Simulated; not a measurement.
**TiRu: from pressures at one cell to lattice constants**

```cif
data_structure
_symmetry_space_group_name_H-M 'Pm-3m'
_symmetry_Int_Tables_number 221
_cell_length_a 3.0670
_cell_length_b 3.0670
_cell_length_c 3.0670
_cell_angle_alpha 90.000
_cell_angle_beta 90.000
_cell_angle_gamma 90.000
_cell_volume 28.85
loop_
_atom_site_label
_atom_site_type_symbol
_atom_site_symmetry_multiplicity
_atom_site_Wyckoff_symbol
_atom_site_fract_x
_atom_site_fract_y
_atom_site_fract_z
_atom_site_occupancy
Ti1 Ti 1 b 0.50000 0.50000 0.50000 1
Ru1 Ru 1 a 0.00000 0.00000 0.00000 1
```

The runs use the primitive cell with vectors (3.067, 0.000, 0.000), (0.000, 3.067, 0.000), (0.000, 0.000, 3.067) Å, to which the k mesh refers.

The cell is COD entry 1527977, as deposited and not checked against the literature; nothing was relaxed.

All-electron LAPW, scalar-relativistic.

The runs use a Γ-centred 12×12×12 k mesh, Fermi–Dirac smearing of 0.05 eV, basis error target 0.5 meV/atom, no spin polarisation.

With PBE, a Birch–Murnaghan fit over five volumes gives V0 = 14.63 Å³/atom, B0 = 214.4 GPa and B0′ = 4.23. At the listed cell (14.42 Å³/atom) the functionals give these pressures:

```json
{"functional": "PBE", "P (GPa)": "3.09"}
{"functional": "LDA", "P (GPa)": "-10.12"}
{"functional": "PBEsol", "P (GPa)": "-4.62"}
{"functional": "r²SCAN", "P (GPa)": "-0.13"}
```

Question: Taking the stiffness at this cell, B = B0 + B0′P = 227.5 GPa, to hold for all functionals, estimate each one's zero-pressure volume for this shape.

Answer: Murnaghan's form from the cell, V0 = V (1 − B0′P/B)^(−1/B0′), gives LDA 13.85, PBEsol 14.15, r²SCAN 14.42 Å³/atom, against 14.63 for PBE; in length, LDA -1.8 %, PBEsol -1.1 %, r²SCAN -0.5 % from PBE. Each functional's own stiffness differs, by 20 to 30 % at times, and the shifts of volume are uncertain by as much.

Question: A second PBEsol run at V/V(cell) = 0.96 gives 4.93 GPa. Use both PBEsol points to improve its estimate.

Answer: The mean modulus over that step is −ΔP/Δln V = 234 GPa. A Murnaghan curve with the same B0′ through both points has B0 = 234 GPa and V0 = 14.13 Å³/atom, which confirms the first estimate of 14.15.

Run times: 9 timed runs behind this (inputs of 2 atoms) took 25 to 43 s of wall time each (median 32 s), on one thread of Arm Neoverse V1. Launch command: `dft run input.yaml --threads 1 --pin off --max-ram 2048MiB --backend cpu --events-out ev --progress --plain --runs-dir out`. The hosts were shared, and the program was a development build.
